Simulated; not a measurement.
**AlP under changes of volume**

One of the cells (20.246 Å³/atom); the others are scaled copies at fixed shape and fractional positions:

```
P Al
1.0
     0.00000    2.72550    2.72550
     2.72550    0.00000    2.72550
     2.72550    2.72550    0.00000
P Al
1 1
Cartesian
  4.0882 4.0882 4.0882
  0.0000 0.0000 0.0000
```

* Program: an electronic-structure code
* Functional: PBE0
* Potentials or basis: built-in PAW
* Cutoff: 420 eV (not typed: the program's choice for these potentials)
* k mesh: 6 × 6 × 6
* Occupations: fermi-dirac, width 0.05 eV
* Spin: no spin polarisation

```tsv
volume (Å³/atom)	energy over the lowest point (meV/atom)	pressure (GPa)	gap on the mesh (eV)
19.031	?	?	?
19.436	16.95	5.4	2.86
19.841	6.08	3.2	2.90
20.246	0.61	1.2	2.94
20.651	0.00	-0.7	2.97
21.056	3.80	-2.3	3.01
21.461	11.60	-3.8	3.04
```

Task: What does the run at 19.031 Å³/atom give?

Result: Energy over the lowest point 33.74 meV/atom; pressure 7.9 GPa; gap on the mesh 2.81 eV.

Worked out: A Birch-Murnaghan fit of order 3 (a polynomial in V^(-2/3)) to the other rows has its minimum at 20.50 Å³/atom with B0 = V·E''(V) = 92 GPa and B' = 4.0. It gives 33.77 meV/atom at 19.031 Å³/atom, against the run's 33.74, and -dE/dV = 7.9 GPa, against 7.9. A straight line through the other rows of the gap, of slope 1.82 eV per unit of ln V, extrapolates to 2.82 eV, against the run's 2.81.

Energies are extrapolated to zero smearing.

Caveats: the PAW data sets come from PBE, with cores solved anew for the run's functional, which leaves a small shift of forces and pressure; the thresholds are loose for stress.

A mesh can miss the band edges.

Cost: 7 timed runs behind this (PBE0 single point; inputs of 2 atoms) took 8.9 to 17 s of wall time each (median 10 s), on one NVIDIA H100 GPU, with 2 threads of AMD EPYC 7R13 (Zen 3). The hosts were shared, so the times are rough. The program was a development build.
